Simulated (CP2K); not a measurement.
The system is ZrO2.

```xyz
12
Lattice="5.1487 0.0000 0.0000 0.0000 5.2023 0.0000 -0.8478 0.0000 5.2552" Properties=species:S:1:pos:R:3 pbc="T T T"
Zr    0.8210    2.3946    3.7259
Zr    3.0560    4.9958    4.1568
Zr    3.4799    2.8077    1.5293
Zr    1.2449    0.2065    1.0983
O    -0.3601    0.8766    4.4474
O     4.2372    3.4777    3.4353
O     4.6611    4.3257    0.8077
O     0.0637    1.7246    1.8199
O     1.4816    3.8710    5.1459
O     2.3954    1.2699    2.7369
O     2.8193    1.3313    0.1093
O     1.9055    3.9324    2.5183
```

Base run:

```yaml
Program: CP2K 2026.2
Functional: OLYP
Potentials_or_basis: POTENTIAL_UZH Zr GTH-PBE-q12, O GTH-PBE-q6; DZVP-MOLOPT-PBE-GTH basis
Density_cutoff: 11565 eV
k_mesh: 4 × 4 × 4
Occupations: fermi-dirac, width 0.05 eV
Spin: no spin polarisation
```

Its results: band gap on the k mesh 3.77 eV, indirect (least direct gap 3.84 eV); pressure 6.2 GPa; largest force 0.202 eV/Å.

Problem. After a change of settings the same cell gave: band gap on the k mesh 3.63 eV, indirect (least direct gap 3.70 eV); pressure 2.7 GPa; largest force 0.178 eV/Å. Which change was it?
A. functional from OLYP to vdW-DF-cx
B. functional from OLYP to LDA
C. functional from OLYP to BLYP
D. functional from OLYP to TASK

Solution. A.

Caveats: the potentials were made for another functional, which shifts forces and pressure; the basis of atomic orbitals isn't converged, which shifts pressures, moduli and gaps.

Runs at the PBE level aren't shown here.

Cost: 6 timed runs behind this (inputs of 12 atoms) took 2.9 to 8.8 min of wall time each (median 3 min), on one thread of Arm Neoverse V2. Launch command: `OMP_NUM_THREADS=1 cp2k.psmp -i zro2_charges.inp -o zro2_charges.out`. The hosts were shared with other jobs.
